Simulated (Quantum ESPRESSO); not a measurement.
# NbAgO3 (Pm-3m) in Quantum ESPRESSO: a series of runs

One crystal, NbAgO3, is run at these levels: PBEsol; tasks: dielectric tensor.

All numbers are computed with Quantum ESPRESSO 7.5; they aren't measurements. Logs are shortened: lines on timing, memory, paths and dates and some standing lists are left out, and cuts for length are marked.

### 1 The structure

Symmetry: Pm-3m, No. 221, cubic system. The conventional cell has a = 4.024 Å, b = 4.024 Å, c = 4.024 Å, α = 90.00°, β = 90.00°, γ = 90.00°. Ag (site symmetry m-3m) has 12 O at 2.85 Å as nearest neighbours. Nb (site symmetry m-3m) is surrounded by 6 O at 2.01 Å. Around O (site symmetry 4/mmm) lie 2 Nb at 2.01 Å.

The cell comes from a database or a generator and needn't be the stable form of this composition.

### 2 Dielectric tensor, PBEsol

Input file pw.in:

```
&CONTROL
  calculation = 'scf'
  prefix = 'pwscf'
  outdir = './tmp'
  pseudo_dir = './pseudo'
  tprnfor = .true.
  tstress = .true.
  disk_io = 'low'
/
&SYSTEM
  ibrav = 0
  nat = 5
  ntyp = 3
  ecutwfc = 84
  nbnd = 34
  occupations = 'smearing'
  smearing = 'fd'
  degauss = 0.00367493
/
&ELECTRONS
  conv_thr = 1d-09
  electron_maxstep = 120
  mixing_beta = 0.5
/
ATOMIC_SPECIES
Ag   107.8682 Ag.upf
Nb    92.9064 Nb.upf
O     15.9990 O.upf
CELL_PARAMETERS angstrom
   4.0239860000    0.0000000000    0.0000000000
   0.0000000000    4.0239860000    0.0000000000
   0.0000000000    0.0000000000    4.0239860000
ATOMIC_POSITIONS angstrom
Ag     2.0119930000    2.0119930000    2.0119930000
Nb     0.0000000000    0.0000000000    0.0000000000
O      0.0000000000    0.0000000000    2.0119930000
O      0.0000000000    2.0119930000    0.0000000000
O      2.0119930000    0.0000000000    0.0000000000
K_POINTS automatic
2 2 2 0 0 0
```

Input file scf2.in:

```
&CONTROL
  calculation = 'scf'
  prefix = 'pwscf'
  outdir = './tmp'
  pseudo_dir = './pseudo'
  tprnfor = .true.
  tstress = .true.
  disk_io = 'low'
/
&SYSTEM
  ibrav = 0
  nat = 5
  ntyp = 3
  ecutwfc = 84
  nbnd = 34
  occupations = 'fixed'
/
&ELECTRONS
  conv_thr = 1d-13
  electron_maxstep = 120
  mixing_beta = 0.5
  startingpot = 'file'
  startingwfc = 'file'
/
ATOMIC_SPECIES
Ag   107.8682 Ag.upf
Nb    92.9064 Nb.upf
O     15.9990 O.upf
CELL_PARAMETERS angstrom
   4.0239860000    0.0000000000    0.0000000000
   0.0000000000    4.0239860000    0.0000000000
   0.0000000000    0.0000000000    4.0239860000
ATOMIC_POSITIONS angstrom
Ag     2.0119930000    2.0119930000    2.0119930000
Nb     0.0000000000    0.0000000000    0.0000000000
O      0.0000000000    0.0000000000    2.0119930000
O      0.0000000000    2.0119930000    0.0000000000
O      2.0119930000    0.0000000000    0.0000000000
K_POINTS automatic
2 2 2 0 0 0
```

Input file ph.in:

```
dielectric of NbAgO3
&INPUTPH
  prefix = 'pwscf'
  outdir = './tmp'
  tr2_ph = 1d-18
  fildyn = 'dyn'
  niter_ph = 90
  alpha_mix(1) = 0.7
  epsil = .true.
  trans = .false.
  zeu = .true.
/
0.0000000000 0.0000000000 0.0000000000
```

Potentials or basis: PseudoDojo 0.4.1 SR PBEsol standard.

The run is started by

```sh
$ OMP_NUM_THREADS=1 pw.x -in pw.in > pw.out
$ OMP_NUM_THREADS=1 pw.x -in scf2.in > scf2.out
$ OMP_NUM_THREADS=1 ph.x -in ph.in > ph.out
```

pw.out:

```text
This program is part of the open-source Quantum ESPRESSO suite
     for quantum simulation of materials; please cite
[... 9 lines left out ...]
     --------------------
     sticks:   dense  smooth     PW     G-vecs:    dense   smooth      PW
     Sum        1549    1549    437                45817    45817    7123

     Using Slab Decomposition

     bravais-lattice index     =            0
     lattice parameter (alat)  =       7.6042  a.u.
     unit-cell volume          =     439.7096 (a.u.)^3
     number of atoms/cell      =            5
     number of atomic types    =            3
     number of electrons       =        50.00
     number of Kohn-Sham states=           34
     kinetic-energy cutoff     =      84.0000  Ry
     charge density cutoff     =     336.0000  Ry
     scf convergence threshold =      1.0E-09
     mixing beta               =       0.5000
     number of iterations used =            8  plain     mixing
     Exchange-correlation= PBESOL
                           (   1   4  10   8   0   0   0)

     celldm(1)=   7.604231  celldm(2)=   0.000000  celldm(3)=   0.000000
     celldm(4)=   0.000000  celldm(5)=   0.000000  celldm(6)=   0.000000

     crystal axes: (cart. coord. in units of alat)
               a(1) = (   1.000000   0.000000   0.000000 )
               a(2) = (   0.000000   1.000000   0.000000 )
               a(3) = (   0.000000   0.000000   1.000000 )

     reciprocal axes: (cart. coord. in units 2 pi/alat)
               b(1) = (  1.000000  0.000000  0.000000 )
               b(2) = (  0.000000  1.000000  0.000000 )
               b(3) = (  0.000000  0.000000  1.000000 )

     PseudoPot. # 1 for Ag read from file:
     Ag.upf
     Pseudo is Norm-conserving + core correction, Zval = 19.0
     Generated using ONCVPSP code by D. R. Hamann
     Using radial grid of 1538 points,  6 beta functions with:
                l(1) =   0
                l(2) =   0
                l(3) =   1
                l(4) =   1
                l(5) =   2
                l(6) =   2

     PseudoPot. # 2 for Nb read from file:
     Nb.upf
     Pseudo is Norm-conserving + core correction, Zval = 13.0
     Generated using ONCVPSP code by D. R. Hamann
     Using radial grid of 1660 points,  6 beta functions with:
                l(1) =   0
                l(2) =   0
                l(3) =   1
                l(4) =   1
                l(5) =   2
                l(6) =   2

     PseudoPot. # 3 for O  read from file:
     O.upf
     Pseudo is Norm-conserving + core correction, Zval =  6.0
     Generated using ONCVPSP code by D. R. Hamann
     Using radial grid of  936 points,  5 beta functions with:
                l(1) =   0
                l(2) =   0
                l(3) =   1
                l(4) =   1
                l(5) =   2

     atomic species   valence    mass     pseudopotential
     Ag               19.00   107.86820     Ag( 1.00)
     Nb               13.00    92.90640     Nb( 1.00)
     O                 6.00    15.99900     O ( 1.00)

     48 Sym. Ops., with inversion, found

   Cartesian axes

     site n.     atom                  positions (alat units)
         1        Ag     tau(   1) = (   0.5000000   0.5000000   0.5000000  )
         2        Nb     tau(   2) = (   0.0000000   0.0000000   0.0000000  )
         3        O      tau(   3) = (   0.0000000   0.0000000   0.5000000  )
         4        O      tau(   4) = (   0.0000000   0.5000000   0.0000000  )
         5        O      tau(   5) = (   0.5000000   0.0000000   0.0000000  )

     number of k points=     4  Fermi-Dirac smearing, width (Ry)=  0.0037
                       cart. coord. in units 2pi/alat
        k(    1) = (   0.0000000   0.0000000   0.0000000), wk =   0.2500000
        k(    2) = (   0.0000000   0.0000000  -0.5000000), wk =   0.7500000
        k(    3) = (   0.0000000  -0.5000000  -0.5000000), wk =   0.7500000
        k(    4) = (  -0.5000000  -0.5000000  -0.5000000), wk =   0.2500000

     Dense  grid:    45817 G-vectors     FFT dimensions: (  45,  45,  45)

     Initial potential from superposition of free atoms

     starting charge      49.9975, renormalised to      50.0000
     Starting wfcs are   32 randomized atomic wfcs +    2 random wfcs

     Self-consistent Calculation

     iteration #  1     ecut=    84.00 Ry     beta= 0.50
     Davidson diagonalization with overlap
     ethr =  1.00E-02,  avg # of iterations =  3.8

     total energy              =    -532.42824364 Ry
     estimated scf accuracy    <       2.37468214 Ry

     iteration #  2     ecut=    84.00 Ry     beta= 0.50
     Davidson diagonalization with overlap
     ethr =  4.75E-03,  avg # of iterations =  2.0

     total energy              =    -532.55110015 Ry
     estimated scf accuracy    <       3.71293784 Ry

     iteration #  3     ecut=    84.00 Ry     beta= 0.50
     Davidson diagonalization with overlap
     ethr =  4.75E-03,  avg # of iterations =  2.0

     total energy              =    -533.33447811 Ry
     estimated scf accuracy    <       0.25980388 Ry

     iteration #  4     ecut=    84.00 Ry     beta= 0.50
     Davidson diagonalization with overlap
     ethr =  5.20E-04,  avg # of iterations =  1.0

     total energy              =    -533.29586362 Ry
     estimated scf accuracy    <       0.11093896 Ry

     iteration #  5     ecut=    84.00 Ry     beta= 0.50
     Davidson diagonalization with overlap
     ethr =  2.22E-04,  avg # of iterations =  2.0

     total energy              =    -533.31367866 Ry
     estimated scf accuracy    <       0.00120985 Ry

     iteration #  6     ecut=    84.00 Ry     beta= 0.50
     Davidson diagonalization with overlap
     ethr =  2.42E-06,  avg # of iterations =  2.5

     total energy              =    -533.31301384 Ry
     estimated scf accuracy    <       0.00264001 Ry

     iteration #  7     ecut=    84.00 Ry     beta= 0.50
     Davidson diagonalization with overlap
     ethr =  2.42E-06,  avg # of iterations =  2.0

     total energy              =    -533.31371537 Ry
     estimated scf accuracy    <       0.00018125 Ry

     iteration #  8     ecut=    84.00 Ry     beta= 0.50
     Davidson diagonalization with overlap
     ethr =  3.63E-07,  avg # of iterations =  1.0

     total energy              =    -533.31370155 Ry
     estimated scf accuracy    <       0.00005044 Ry

     iteration #  9     ecut=    84.00 Ry     beta= 0.50
     Davidson diagonalization with overlap
     ethr =  1.01E-07,  avg # of iterations =  2.0

     total energy              =    -533.31371070 Ry
     estimated scf accuracy    <       0.00000008 Ry

     iteration # 10     ecut=    84.00 Ry     beta= 0.50
     Davidson diagonalization with overlap
     ethr =  1.57E-10,  avg # of iterations =  2.5

     total energy              =    -533.31371074 Ry
     estimated scf accuracy    <       0.00000006 Ry

     iteration # 11     ecut=    84.00 Ry     beta= 0.50
     Davidson diagonalization with overlap
     ethr =  1.21E-10,  avg # of iterations =  1.8

     End of self-consistent calculation

          k = 0.0000 0.0000 0.0000 (  5743 PWs)   bands (ev):

   -79.0452 -45.6094 -42.6025 -42.6025 -42.6025 -21.6677 -21.6677 -21.6677
    -7.3765  -6.8144  -6.8144   7.1147   7.1147   7.1147   8.2522   8.2522
     8.3172   8.3172   8.3172   8.7072   8.7072   8.7072   8.9543   8.9543
     8.9543  11.1904  11.1904  11.1904  11.5498  14.6277  14.6277  21.6528
    21.6528  21.6528

          k = 0.0000 0.0000-0.5000 (  5702 PWs)   bands (ev):

   -79.0452 -45.6075 -42.6034 -42.6024 -42.6024 -21.7837 -21.6638 -21.6638
    -7.1421  -6.7886  -5.9477   4.5306   6.8075   6.8670   6.8670   6.8997
     6.8997   7.1764   8.4393   8.5424   8.5436   8.5436   9.7168   9.7774
     9.7774  11.0352  13.5716  13.5716  14.6416  14.7310  15.9290  18.1167
    21.2133  21.2133

          k = 0.0000-0.5000-0.5000 (  5712 PWs)   bands (ev):

   -79.0452 -45.6055 -42.6033 -42.6033 -42.6023 -21.7788 -21.7788 -21.6597
    -6.9546  -5.9025  -5.9025   4.3288   4.6356   4.7616   6.3512   6.3512
     7.8126   7.8126   8.1730   8.4038   8.5602   8.6253   9.2968   9.2968
    10.0333  13.6004  13.6004  14.3927  15.2739  16.0022  18.0461  18.0461
    19.4963  20.1756

          k =-0.5000-0.5000-0.5000 (  5832 PWs)   bands (ev):

   -79.0452 -45.6035 -42.6033 -42.6033 -42.6033 -21.7745 -21.7745 -21.7745
    -5.8871  -5.8871  -5.8871   4.3424   4.3424   5.0866   5.0866   5.0866
     5.1894   8.4172   8.4172   8.4172   8.6313   8.6313   9.7550   9.7550
     9.7550  13.2400  14.6065  14.6065  14.6065  19.9510  19.9510  19.9510
    20.1844  20.1844

     the Fermi energy is    10.5336 ev

!    total energy              =    -533.31371076 Ry
     estimated scf accuracy    <          5.9E-10 Ry
     smearing contrib. (-TS)   =      -0.00000282 Ry
     internal energy E=F+TS    =    -533.31370794 Ry

     The total energy is F=E-TS. E is the sum of the following terms:
     one-electron contribution =    -195.89517621 Ry
     hartree contribution      =     124.01937358 Ry
     xc contribution           =     -96.44140705 Ry
     ewald contribution        =    -364.99649825 Ry

     convergence has been achieved in  11 iterations

     Forces acting on atoms (cartesian axes, Ry/au):

     atom    1 type  1   force =     0.00000000    0.00000000    0.00000000
     atom    2 type  2   force =     0.00000000    0.00000000    0.00000000
     atom    3 type  3   force =     0.00000000    0.00000000    0.00000000
     atom    4 type  3   force =     0.00000000    0.00000000    0.00000000
     atom    5 type  3   force =     0.00000000    0.00000000    0.00000000

     Total force =     0.000000     Total SCF correction =     0.000000

     Computing stress (Cartesian axis) and pressure

          total   stress  (Ry/bohr**3)                   (kbar)     P=      -90.49
  -0.00061512   0.00000000   0.00000000          -90.49        0.00        0.00
   0.00000000  -0.00061512   0.00000000            0.00      -90.49        0.00
   0.00000000   0.00000000  -0.00061512            0.00        0.00      -90.49

=------------------------------------------------------------------------------=
   JOB DONE.
=------------------------------------------------------------------------------=
```

It took 3.4 min on 1 thread of Intel Xeon Platinum 8259CL at 2.50GHz (Skylake/Cascade Lake), shared host; peak memory 0.11 GiB.

Results:

* Free energy: -7256.1027 eV
* Pressure: -9.0 GPa
* Band gap on the k mesh: 1.00 eV, indirect (least direct gap 1.26 eV)

Levels at points of the mesh, in eV from the valence-band top:
| k point | band 21 | band 22 | band 23 | band 24 | band 25 | band 26 | band 27 | band 28 | band 29 | band 30 |
| --- | --- | --- | --- | --- | --- | --- | --- | --- | --- | --- |
| (0.00, 0.00, 0.00) | -1.33 | -1.33 | -1.08 | -1.08 | -1.08 | 1.16 | 1.16 | 1.16 | 1.52 | 4.59 |
| (0.00, 0.00, -0.50) | -1.49 | -1.49 | -0.32 | -0.26 | -0.26 | 1.00 | 3.54 | 3.54 | 4.61 | 4.70 |
| (0.00, -0.50, -0.50) | -1.47 | -1.41 | -0.74 | -0.74 | 0.00 | 3.57 | 3.57 | 4.36 | 5.24 | 5.97 |
| (-0.50, -0.50, -0.50) | -1.40 | -1.40 | -0.28 | -0.28 | -0.28 | 3.21 | 4.57 | 4.57 | 4.57 | 9.92 |

Caveat: the k mesh is coarse (spacing up to 0.78 Å⁻¹), so the values aren't converged; the cell is more than 3 GPa from zero pressure, which shifts response properties. Expect the measured gap to be larger: semilocal functionals such as PBEsol lack the derivative discontinuity.

[end of part 1 of 2]
